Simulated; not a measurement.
A relaxation computed with an electronic-structure code, from input to last step.

```yaml
crystal:
  lattice:
    - [4.5490019035, 0.0, 0.0]
    - [-2.2745009518, 3.9395512103, 0.0]
    - [0.0, 0.0, 6.3106561071]
  atoms:
    - { symbol: Ba, position: [0.6666666667, 0.3333333333, 0.75] }
    - { symbol: Ba, position: [0.3333333333, 0.6666666667, 0.25] }
    - { symbol: H, position: [0.3333333333, 0.6666666667, 0.75] }
    - { symbol: H, position: [0.6666666667, 0.3333333333, 0.25] }
    - { symbol: H, position: [0.0, 0.0, 0.5] }
    - { symbol: H, position: [0.0, 0.0, 0.0] }
basis:
  ecutwfc: 420
kpoints:
  mp_grid: { grid: [6, 6, 6] }
hamiltonian:
  xc: pbe
scf:
  occupations: { method: gaussian, width: 0.02 }
output:
  forces: true
  stress: true
  eigenvalues: true
relax:
  adjacent_minimum: "off"
  f_tol: 0.01
  max_steps: 30
  cell: { stress_tol: 0.1, fix: [volume] }
```

```bash
dft run input.yaml --threads 2 --pin off --max-ram 5120MiB --backend cpu --events-out ev --progress --plain --runs-dir out
```

All numbers below come from DFT PBE, scalar-relativistic, plane waves, PAW.

The volume is held at 1.1 times that of the relaxed cell.

Of 4 frames 3 are shown, positions in Å and forces in eV/Å; the SCF threshold varies from step to step. Steps run on the plane waves of an earlier cell, with a Pulay correction in the pressure. The basis is chosen afresh for the last frame, the zero of the energies, and at times for earlier ones too; energy and pressure step there, also at an unchanged geometry.

```xyz
6
Lattice="4.5490 0.0000 0.0000 -2.2745 3.9396 0.0000 0.0000 0.0000 6.3107" Properties=species:S:1:pos:R:3:forces:R:3 pbc="T T T" step=1 free_energy_over_end_meV_per_atom=0.68 pressure_GPa=-2.54
Ba    2.2745    1.3132    4.7330    0.0000    0.0000    0.0000
Ba    0.0000    2.6264    1.5777    0.0000    0.0000    0.0000
H     0.0000    2.6264    4.7330    0.0000    0.0000    0.0000
H     2.2745    1.3132    1.5777    0.0000    0.0000    0.0000
H     0.0000    0.0000    3.1553    0.0000    0.0000    0.0000
H     0.0000    0.0000    0.0000    0.0000    0.0000    0.0000
6
Lattice="4.5258 0.0000 0.0000 -2.2629 3.9195 0.0000 0.0000 0.0000 6.3755" Properties=species:S:1:pos:R:3:forces:R:3 pbc="T T T" step=2 free_energy_over_end_meV_per_atom=0.10 pressure_GPa=-2.38
Ba    2.2629    1.3065    4.7816    0.0000    0.0000    0.0000
Ba    0.0000    2.6130    1.5939    0.0000    0.0000    0.0000
H     0.0000    2.6130    4.7816    0.0000    0.0000    0.0000
H     2.2629    1.3065    1.5939    0.0000    0.0000    0.0000
H     0.0000    0.0000    3.1878    0.0000    0.0000    0.0000
H     0.0000    0.0000    0.0000    0.0000    0.0000    0.0000
6
Lattice="4.5136 0.0000 0.0000 -2.2568 3.9089 0.0000 0.0000 0.0000 6.4100" Properties=species:S:1:pos:R:3:forces:R:3 pbc="T T T" step=4 free_energy_over_end_meV_per_atom=0.00 pressure_GPa=-2.29
Ba    2.2568    1.3030    4.8075    0.0000    0.0000    0.0000
Ba    0.0000    2.6059    1.6025    0.0000    0.0000    0.0000
H     0.0000    2.6059    4.8075    0.0000    0.0000    0.0000
H     2.2568    1.3030    1.6025    0.0000    0.0000    0.0000
H     0.0000    0.0000    3.2050    0.0000    0.0000    0.0000
H     0.0000    0.0000    0.0000    0.0000    0.0000    0.0000
```

It took 6.8 s on 2 threads of Arm Neoverse V2, on a shared host, peak memory 0.39 GiB.